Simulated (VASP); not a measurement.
ZrH:

```
Zr H
1.0
     3.24279    0.00000    0.00000
     0.00000    3.24279    0.00000
     0.00000    0.00000    4.94800
Zr H
2 2
Cartesian
  1.6214 0.0000 2.4740
  0.0000 1.6214 0.0000
  0.0000 0.0000 1.2370
  0.0000 0.0000 3.7110
```

- Program: VASP 6.6.1
- Task: single point
- Functional: PBE
- Potentials or basis: VASP PAW PBE potentials, release 64 (Zr_sv, H)
- Cutoff: 520 eV
- k mesh: 8 × 8 × 6
- Occupations: fermi-dirac, width 0.05 eV
- Spin: no spin polarisation

On this cell: pressure 1.0 GPa; largest force under 0.003 eV/Å; band gap on the k mesh none (metal or under the smearing width).

The same run follows on a disturbed copy (atoms moved at random, drawn with an rms of 0.05 Å):

```xyz
4
Lattice="3.2428 0.0000 0.0000 0.0000 3.2428 0.0000 0.0000 0.0000 4.9480" Properties=species:S:1:pos:R:3 pbc="T T T"
Zr    1.6441    0.0260    2.4311
Zr   -0.0202    1.5571   -0.0141
H    -0.0141   -0.0038    1.2875
H    -0.0455   -0.0177    3.7297
```

Question: What does the disturbed cell give?

Answer: The energy (extrapolated to zero smearing) moves by +14.4 meV/atom; pressure 1.4 GPa; largest force 0.727 eV/Å; band gap on the k mesh none (metal or under the smearing width).

Forces in eV/Å, atoms in the order of the input:
```
Zr  -0.502 -0.237  0.469
Zr   0.062  0.563  0.181
H    0.197 -0.163 -0.431
H    0.244 -0.163 -0.219
```

Stress tensor (GPa, compression positive):
```
1.56 0.01 0.10
0.01 0.24 0.13
0.10 0.13 2.42
```

Of two timed runs behind this (PBE single point; inputs of 4 atoms), the shorter needed 49 s of wall time and the longer 1.7 min, on one MPI rank of Intel Xeon Platinum 8488C (Sapphire Rapids). Launch command: `mpirun -np 1 vasp_std > vasp.out`. The hosts were shared, so the times are rough.
